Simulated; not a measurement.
**LaRhGe3 (LaGe3Rh-type): a single-point run**

Aim: a sound single-point run of LaRhGe3 (LaGe3Rh-type). The structure is shown as the input types it.

Method: DFT PBE, scalar-relativistic, plane waves, PAW.

## (1) The structure to begin with

It takes space group I4mm (No. 107, tetragonal). The conventional cell has a = 4.465 Å, b = 4.465 Å, c = 10.150 Å, α = 90.00°, β = 90.00°, γ = 90.00°. Ge (site symmetry 2mm) is surrounded by 2 Rh at 2.46 Å and 2 Ge at 2.75 Å. Around Ge (site symmetry 4mm) lie 1 Rh at 2.42 Å and 4 Ge at 2.75 Å. La (site symmetry 4mm) is surrounded by 12 Ge at 3.26 to 3.47 Å and 5 Rh at 3.46 to 3.55 Å. Rh (site symmetry 4mm) is surrounded by 5 Ge at 2.42 to 2.46 Å.

As a file:

```cif
data_structure
_symmetry_space_group_name_H-M 'P 1'
_symmetry_Int_Tables_number 1
_cell_length_a 5.9769
_cell_length_b 5.9769
_cell_length_c 5.9769
_cell_angle_alpha 136.137
_cell_angle_beta 136.137
_cell_angle_gamma 63.768
_cell_volume 101.16
loop_
_atom_site_label
_atom_site_type_symbol
_atom_site_fract_x
_atom_site_fract_y
_atom_site_fract_z
_atom_site_occupancy
Ge1 Ge 0.34148 0.84148 0.50000 1
Ge2 Ge 0.84148 0.34148 0.50000 1
Ge3 Ge 0.00041 0.00041 0.00000 1
La1 La 0.57944 0.57944 0.00000 1
Rh1 Rh 0.23898 0.23898 0.00000 1
```

## (2) Input and run

File input.yaml:

```yaml
crystal:
  lattice:
    - [-2.2323434461, 2.2323434461, 5.075087441]
    - [2.2323434461, -2.2323434461, 5.075087441]
    - [2.2323434461, 2.2323434461, -5.075087441]
  atoms:
    - { symbol: Ge, position: [0.3414798724, 0.8414798724, 0.5] }
    - { symbol: Ge, position: [0.8414798724, 0.3414798724, 0.5] }
    - { symbol: Ge, position: [0.0004133427, 0.0004133427, 0.0] }
    - { symbol: La, position: [0.5794421703, 0.5794421703, 0.0] }
    - { symbol: Rh, position: [0.2389773121, 0.2389773121, 0.0] }
basis:
  ecutwfc: 420
  ecutrho_ratio: 4
kpoints:
  mp_grid: { grid: [10, 10, 10] }
hamiltonian:
  xc: pbe
scf:
  occupations: { method: gaussian, width: 2.0 }
  max_iter: 50
output:
  forces: true
  stress: true
```

Run with:

```bash
$ dft run input.yaml --threads 4 --pin off --max-ram 7168MiB --backend cpu --events-out ev --progress --plain --runs-dir out
```

**Question.** How will this run end, and is anything wrong with its input?

This run ends as converged. Convergence says nothing about whether the input makes sense.

The suspect setting: scf.occupations.width is 2.0. A smearing of this width stands for electrons at many thousands of kelvin; it empties bonding states and fills antibonding ones.

To check: set scf.occupations.width to 0.05.

Run times: of two timed runs behind this (inputs of 5 atoms), the shorter took 26 s of wall time and the longer 2.4 min, on 4 threads of Arm Neoverse N1. Of these: PBE single point, 2.4 min. The hosts were shared with other jobs. The program was a development build.
